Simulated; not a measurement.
# Run times of several calculations on CO2 with sulfur replacing O

CO2 with sulfur replacing O, neutral cell. Cell: 48 atoms, space group Amm2, a = 8.454 Å, b = 8.454 Å, c = 9.376 Å, α = 90.00°, β = 90.00°, γ = 90.00°.

All runs are DFT with the program on 1 thread of Arm Neoverse V2 (aarch64; 8 cores open to the job, memory cap 3.0 GiB, no GPU), a shared host.

Problem. Rank the runs by wall time, shortest first.
A. single point at relaxed positions, r2SCAN, 500 eV, 2×2×2 k-points, smearing 0.01 eV
B. relaxation of the ions, PBE, 420 eV, 2×2×2 k-points, smearing 0.01 eV
C. single point, PBE, 420 eV, 2×2×2 k-points, smearing 0.01 eV

Solution. C (60 s, 1.3 GiB), A (2.3 min, 2.3 GiB), B (3.3 min, 1.3 GiB).
